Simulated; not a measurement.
# RbTeAu: single run

The input file (plane waves):

```yaml
crystal:
  lattice:
    - [6.03328, 0.0, 0.0]
    - [0.0, 5.161219, 0.0]
    - [0.0, 0.0, 7.323077]
  atoms:
    - { symbol: Te, position: [0.25, 0.0, 0.2965] }
    - { symbol: Te, position: [0.75, 0.0, 0.7035] }
    - { symbol: Au, position: [0.0, 0.0, 0.0] }
    - { symbol: Au, position: [0.5, 0.0, 0.0] }
    - { symbol: Rb, position: [0.25, 0.5, 0.7073] }
    - { symbol: Rb, position: [0.75, 0.5, 0.2927] }
  symmetry: { tolerance: 0.0003 }
kpoints:
  mp_grid: { grid: [3, 4, 3], shift: [0, 0, 0] }
magnetization:
  spin_polarized: false
scf:
  occupations: { method: tetrahedron_uncorrected }
hamiltonian:
  pseudopotentials: { kind: paw }
  xc: r2scan
basis:
  ecutwfc: "600 eV"
output:
  forces: true
  stress: true
  eigenvalues: true
  write_density: true
  write_potential: true
  elf: true
  volumetric_format: npy
```

The command:

```bash
dft run input.yaml --threads 1 --pin off --max-ram 2560MiB --backend cpu --events-out ev --progress --plain --runs-dir out
```

Origin of the cell: a database entry, scaled a little.

Output (shortened):

```
band count auto-derived: 55 (N_el = 88.0; filled up to band 44; 53 by the electrons, moments and atoms)
Pseudopotentials: kind: paw
Pseudopotential: Te, paw, valence charge 16, recommended cutoff 500 eV (meta_gga), Te.paw
Pseudopotential: Au, paw, valence charge 19, recommended cutoff 500 eV (meta_gga), Au.paw
Pseudopotential: Rb, paw, valence charge 9, recommended cutoff 500 eV (meta_gga), Rb.paw
Functional definition: r2SCAN
  exchange = r2scan_x(k0 = k0, k1 = k1, a1 = a1)
  correlation = r2scan_c
Crystal: 6 atoms, lattice volume = 228.034 Å³
Basis set: ecut = 600 eV, 7573 PW (Γ), exchange–correlation on 200×180×240 points (64 copies of the dense FFT grid, shifted against one another)
Bands: 55, of which v1, the nominal top of the filled ones, is band 44 counted from 1 (43 counted from 0)
[… 12 lines left out …]
Initial density: superposition of atomic densities (neutral atoms: chi_scale 0, normalization atom), corrected by the library's trained network
Functional: x = r2scan, c = r2scan; τ floored in thin density (d = 2e-4 eV/Å³)
SCF iter   1: F=—  HF=-46877.335784 eV  Δρ=5.83e-3  dr2=8.67e-2  dr2_τ=3.36e-2  defer=7
SCF iter   2: F=—  HF=-46877.348416 eV  Δρ=2.12e-3  dr2=4.09e-3  dr2_τ=3.79e-3  defer=58
SCF iter   3: F=—  HF=-46877.349927 eV  Δρ=1.14e-3  dr2=1.31e-3  dr2_τ=1.68e-4  defer=58
SCF iter   4: F=—  HF=-46877.350397 eV  Δρ=1.83e-4  dr2=5.75e-5  dr2_τ=3.33e-6  defer=58
SCF iter   5: F=—  HF=-46877.350237 eV  Δρ=3.35e-5  dr2=3.71e-6  dr2_τ=1.46e-7  defer=58
SCF iter   6: F=—  HF=-46877.350239 eV  Δρ=9.72e-6  dr2=3.21e-7  dr2_τ=1.08e-8  defer=58
SCF iter   7: F=-46877.350239 eV  HF=-46877.350239 eV  Δρ=2.59e-6  dr2=1.78e-8  dr2_τ=1.26e-9
SCF 1 converged in 7 iterations: F = -46877.350239 eV  dr2 = 1.78e-8
SCF converged after 7 iterations
Free energy (F): -46877.350239 eV
Harris-Foulkes:  -46877.350239 eV  (|F-HF|=2.25e-8)
Internal energy: -46877.350239 eV  (E = F + TS)
E sigma→0 (E₀):  -46877.350239 eV
Fermi energy:    6.252240 eV
--- Per-component energies (eV) ---
  E_band       = -1705.083560
  E_kinetic    = 1958.685110
  E_local      = -11933.800570  (includes V_loc(G=0)·N_el)
  E_nonlocal   = -125.887472
  E_hartree    = 5537.358679
  E_xc         = -915.577665
  E_vxc        = -1140.269252  (∫ρ·V_xc dr)
  E_paw        = -34106.575907  (= ΣΔE_a)
  E_vpaw       = -1612.200957  (= ΣTr[D̂ρ^β])
  E_aug_tail   = 0.000834  (compensation charges beyond the density's cutoff)
  E_vtau       = 73.667588  (kinetic-family band-sum trace: ∫τ·v_τ [+ j·A + Jᵃ·Aᵃ] dr)
  E_ewald      = -7291.476458
  E_core_change = -0.076791  (= ΣΔE_core)
  E_smearing   = -0.000000  (= −TS)
  Σ components = -46877.350239   (vs F -46877.350239, Δ=0.00e0)
--- Forces (eV/Å), atoms counted from 1 ---
  atom   1  Te     0.000000     0.000000    -0.275978
  atom   2  Te     0.000000     0.000000     0.275978
  atom   3  Au     0.000000     0.000000     0.000000
  atom   4  Au    -0.000000     0.000000     0.000000
  atom   5  Rb     0.000000     0.000000     0.048809
  atom   6  Rb     0.000000     0.000000    -0.048809
  max |Σ_I F_I| component: 6.94e-18 eV/Å
--- Stress (GPa, compression-positive) ---
       -0.756538       0.000000       0.000000
        0.000000      -0.334906       0.000000
        0.000000       0.000000      -1.056515
  P = ⅓ Tr σ = -0.7160 GPa (-7.160 kbar)
```

Caveats: no spin-orbit coupling, though heavy elements are present.

The run took 34 s on 1 thread of Arm Neoverse V1, on a shared host, peak memory 1.1 GiB, from the program's own first density.
